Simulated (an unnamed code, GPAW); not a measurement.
## A script for SrMg2Bi2 (GLLB-SC)

These are simulated results from GPAW 26.7.0, not measurements. The cell began as a database structure and was relaxed with r2SCAN in plane waves (unnamed code). It may be hypothetical. All runs are without spin polarisation.

The symmetry is P-3m1 (No. 164, trigonal); a = 4.817 Å, c = 7.988 Å in the conventional setting, 32.10 Å³ an atom. Around Sr lie 6 Bi at 3.44 Å; around Mg lie 4 Bi at 2.94–2.96 Å; around Bi lie 4 Mg at 2.94–2.96 Å and 3 Sr at 3.44 Å.

GLLB-SC is a model potential. Its fundamental gap is the Kohn-Sham gap plus a derivative discontinuity, which the script evaluates at the band edges among the listed k points. Its total energy isn't variational and serves nothing here.

run.py reads:

```python
import json
from ase import Atoms
from gpaw import GPAW, PW, FermiDirac

atoms = Atoms(['Sr', 'Mg', 'Mg', 'Bi', 'Bi'],
              cell=[[4.8166452, 0.0, 0.0], [-2.4083226, 4.1713371, 0.0], [0.0, 0.0, 7.98812591]],
              scaled_positions=[[0.0, 0.0, 0.0], [0.666666667, 0.333333333, 0.374558864], [0.333333333, 0.666666667, 0.625441136], [0.666666667, 0.333333333, 0.745617574], [0.333333333, 0.666666667, 0.254382426]],
              pbc=True)
calc = GPAW(mode=PW(400), xc='GLLBSC', kpts={'size': (6, 6, 2), 'gamma': True},
            occupations=FermiDirac(0.02), maxiter=100, legacy_gpaw=True, txt='gpaw.txt')
atoms.calc = calc
res = {'energy': atoms.get_potential_energy(force_consistent=True)}
res['electrons'] = calc.get_number_of_electrons()
res['k'] = calc.get_ibz_k_points().tolist()
res['levels'] = [calc.get_eigenvalues(kpt=i).tolist() for i in range(len(res['k']))]
points = [[0.0, 0.0, 0.0], [0.5, 0.0, 0.0], [0.333333, 0.333333, 0.0], [0.0, 0.0, 0.5], [0.5, 0.0, 0.5], [0.333333, 0.333333, 0.5]]
bands = calc.fixed_density(kpts=points, symmetry='off', nbands=round(res['electrons']) // 2 + 6, convergence={'bands': -2}, txt='bands.txt')
res['points'] = [bands.get_eigenvalues(kpt=i).tolist() for i in range(len(points))]
homo, lumo = bands.get_homo_lumo()
potential = calc.hamiltonian.xc.response.calculate_discontinuity_potential(homo, lumo)
res['discontinuity'] = bands.hamiltonian.xc.response.calculate_discontinuity(potential)
json.dump(res, open('results.json', 'w'))
print('free energy (eV):', round(res['energy'], 5))
```

Command: `python run.py`.

The log gpaw.txt, trimmed of paths, versions and times, then the last line on the terminal. An iter line gives the energy in eV and the logarithms of the changes of orbitals (plane waves alone) and density (c: converged):

```
___ ___ ___ _ _ _
 |   |   |_  | | | |

 | | | | | . | | | |

 |__ |  _|___|_____|  26.7.0
 |___|_|

Input parameters:
  kpts: {gamma: True,
         size: (6, 6, 2)}
  maxiter: 100
  mode: {ecut: 400.0,
         name: pw}
  occupations: {fixmagmom: False,
                name: fermi-dirac,
                width: 0.02}
  xc: GLLBSC

System changes: positions, numbers, cell, pbc, initial_charges, initial_magmoms

Initialize ...

species:
  Sr:
    name:    Strontium
    Z:       38.0
    valence: 10
    core:    28
    charge:  0.0  # [|e|]
    compensation charges:
      type: gauss
      rc: 0.40  # [Å]
      lmax: 2
    cutoffs:
      filter: 2.39  # [Å]
      core: 1.82  # [Å]
    projectors
    | kind |    occ | energy [eV] | rcut [Å] |

    |------|--------|-------------|----------|

    |   4s |  2.000 |     -40.757 |    1.291 |

    |   5s |  2.000 |      -5.012 |    1.291 |

    |   4p |  6.000 |     -22.709 |    1.291 |

    |    p |        |       4.502 |    1.291 |

    |    d |        |       0.000 |    1.254 |

    Using partial waves for Sr as LCAO basis

  Mg:
    name:    Magnesium
    Z:       12.0
    valence: 10
    core:    2
    charge:  0.0  # [|e|]
    compensation charges:
      type: gauss
      rc: 0.33  # [Å]
      lmax: 2
    cutoffs:
      filter: 1.86  # [Å]
      core: 0.54  # [Å]
    projectors
    | kind |    occ | energy [eV] | rcut [Å] |

    |------|--------|-------------|----------|

    |   2s |  2.000 |     -81.998 |    1.090 |

    |   3s |  2.000 |      -6.877 |    1.090 |

    |   2p |  6.000 |     -48.239 |    1.085 |

    |   3p |  0.000 |      -3.605 |    1.085 |

    |    d |        |       0.000 |    1.037 |

    Using partial waves for Mg as LCAO basis

  Bi:
    name:    Bismuth
    Z:       83.0
    valence: 15
    core:    68
    charge:  0.0  # [|e|]
    compensation charges:
      type: gauss
      rc: 0.38  # [Å]
      lmax: 2
    cutoffs:
      filter: 2.23  # [Å]
      core: 2.33  # [Å]
    projectors
    | kind |    occ | energy [eV] | rcut [Å] |

    |------|--------|-------------|----------|

    |   6s |  2.000 |     -15.926 |    1.286 |

    |   6p |  3.000 |      -6.531 |    1.275 |

    |   5d | 10.000 |     -28.645 |    1.349 |

    |    s |        |      11.285 |    1.286 |

    |    p |        |      20.681 |    1.275 |

    |    d |        |      -1.433 |    1.349 |

    Using partial waves for Bi as LCAO basis

Reference energy: -1266714.729240  # eV

Spin-paired calculation

Convergence criteria:
 Maximum [total energy] change in last 3 cyles: 0.0005 eV / valence electron
 Maximum integral of absolute [dens]ity change: 0.0001 electrons / valence electron
 Maximum integral of absolute [eigenst]ate change: 4e-08 eV^2 / valence electron
 Maximum number of scf [iter]ations: 100
 (Square brackets indicate name in SCF output, whereas a 'c' in
 the SCF output indicates the quantity has converged.)

Symmetries present (total): 4

  ( 1  0  0)  ( 1  0  0)  (-1  0  0)  (-1  0  0)
  ( 0  1  0)  (-1 -1  0)  ( 1  1  0)  ( 0 -1  0)
  ( 0  0  1)  ( 0  0 -1)  ( 0  0  1)  ( 0  0 -1)

72 k-points: 6 x 6 x 2 Monkhorst-Pack grid + [1/12,1/12,1/4]
26 k-points in the irreducible part of the Brillouin zone
       k-points in crystal coordinates                weights
   0:     0.00000000    0.00000000    0.00000000          1/72
   1:     0.00000000    0.00000000    0.50000000          1/72
   2:     0.00000000    0.16666667    0.00000000          2/72
   3:     0.00000000    0.16666667    0.50000000          2/72
   4:     0.00000000    0.33333333    0.00000000          2/72
   5:     0.00000000    0.33333333    0.50000000          2/72
   6:     0.00000000    0.50000000    0.00000000          1/72
   7:     0.00000000    0.50000000    0.50000000          1/72
   8:     0.16666667    0.00000000    0.00000000          4/72
   9:     0.16666667    0.00000000    0.50000000          4/72
          ...
  25:     0.50000000    0.50000000    0.50000000          2/72

Wave functions: Plane wave expansion
  Cutoff energy: 400.000 eV
  Number of coefficients (min, max): 2891, 2949
  Pulay-stress correction: 0.000000 eV/Ang^3 (de/decut=0.000000)
  Using FFTW library
  ScaLapack parameters: grid=1x1, blocksize=None
  Wavefunction extrapolation:
    Improved wavefunction reuse through dual PAW basis

Occupation numbers: Fermi-Dirac:
  width: 0.0200  # eV

Eigensolver
   Davidson(niter=2)

Densities:
  Coarse grid: 24*24*40 grid
  Fine grid: 48*48*80 grid
  Total Charge: 0.000000

Density mixing:
  Method: separate
  Backend: msr1
  Linear mixing parameter: 0.05
  old densities: 10
  Width of damping distribution: 1.1
  Damping of long wavelength oscillations: 20

Hamiltonian:
  XC and Coulomb potentials evaluated on a 48*48*80 grid
  Using the GLLBSC Exchange-Correlation functional
  External potential:
    NoExternalPotential

XC parameters: GLLBSC functional being used consists of
  -----------------------------------------------------------------------
  | Weight | Module     | Description                                   |

  -----------------------------------------------------------------------
  |  1.000 | SCREENING  | GGA_X_PBE_SOL with 2 nearest neighbor stencil |

  |  1.000 | RESPONSE   | eps=0.0500 eV                                 |

  |  1.000 | XC         | GGA_C_PBE_SOL with 2 nearest neighbor stencil |

  -----------------------------------------------------------------------

Total number of cores used: 1

Number of atoms: 5
Number of atomic orbitals: 39
Number of bands in calculation: 39
Number of valence electrons: 60
Bands to converge: occupied

... initialized

Initializing position-dependent things.

Density initialized from atomic densities
Creating initial wave functions:
  39 bands from LCAO basis set
Positions:
   0 Sr     0.000000    0.000000    0.000000    ( 0.0000,  0.0000,  0.0000)
   1 Mg     2.408323    1.390446    2.992023    ( 0.0000,  0.0000,  0.0000)
   2 Mg    -0.000000    2.780891    4.996103    ( 0.0000,  0.0000,  0.0000)
   3 Bi     2.408323    1.390446    5.956087    ( 0.0000,  0.0000,  0.0000)
   4 Bi    -0.000000    2.780891    2.032039    ( 0.0000,  0.0000,  0.0000)

Unit cell:
           periodic     x           y           z      points  spacing
  1. axis:    yes    4.816645    0.000000    0.000000    24     0.1738
  2. axis:    yes   -2.408323    4.171337    0.000000    24     0.1738
  3. axis:    yes    0.000000    0.000000    7.988126    40     0.1997

  Lengths:   4.816645   4.816645   7.988126
  Angles:   90.000000  90.000000 120.000000

Effective grid spacing dv^(1/3) = 0.1910

iter:   1   -21.076632
iter:   2   -22.651291   -0.86  -1.41
iter:   3   -21.881322   -1.91  -1.23
iter:   4   -19.986514   -1.86  -1.32
iter:   5   -19.179160   -2.57  -1.74
iter:   6   -18.912426   -2.95  -2.14
iter:   7   -18.869524   -3.60  -2.06
iter:   8   -18.895832   -4.30  -1.98
iter:   9   -18.937452   -4.82  -1.81
iter:  10   -18.961062   -4.53  -1.86
iter:  11   -18.946322c  -5.25  -1.92
iter:  12   -19.142121   -3.14  -1.94
iter:  13   -19.049498   -4.51  -2.84
iter:  14   -19.027861   -5.40  -3.30
iter:  15   -19.025794c  -6.01  -3.69
iter:  16   -19.028108c  -7.01  -4.09c
iter:  17   -19.028249c  -8.08c -4.72c

Converged after 17 iterations.

Energy contributions relative to reference atoms: (reference = -1266714.729240)

Kinetic:        +86.869711
Potential:      -73.834838
External:        +0.000000
XC:             -28.888177
Entropy (-ST):   -0.000000
Local:           -3.174946
SIC:             +0.000000
--------------------------
Free energy:    -19.028249
Extrapolated:   -19.028249

GLLBSC response reference energy: 4.23157 eV (from HOMO)

Showing only first 2 kpts
 Kpt  Band  Eigenvalues  Occupancy
  0    28      4.23144    2.00000
  0    29      4.23144    2.00000
  0    30      5.18404    0.00000
  0    31      5.68276    0.00000

  1    28      3.74067    2.00000
  1    29      3.74067    2.00000
  1    30      5.80670    0.00000
  1    31      6.26151    0.00000

Fermi level: 4.79413

Gap: 0.953 eV
Transition (v -> c):
  (s=0, k=0, n=29, [0.00, 0.00, 0.00]) -> (s=0, k=0, n=30, [0.00, 0.00, 0.00])
No difference between direct/indirect transitions

free energy (eV): -19.02825
```

The gap in the log is over the mesh alone; results.json adds the listed points. GLLB-SC gives a gap of 1.42 eV (0.953 eV Kohn-Sham over the listed points plus 0.471 eV discontinuity). On the same cell, plane-wave PBE (unnamed code, 6×6×4 k points and the special points) gives a gap of 0.50 eV and r2SCAN a gap of 1.10 eV; on shared hosts these took about 18 and 41 core-seconds on the 5-atom cell. Spin-orbit coupling, left out in all these runs, can cut or reorder the gap by tenths of an eV, up to about 1 eV with Pb or Bi.

Spin-orbit coupling is left out; in compounds of Pb, Bi, Tl or Hg it can lower a gap by up to about 1 eV, split its edges or invert the bands.
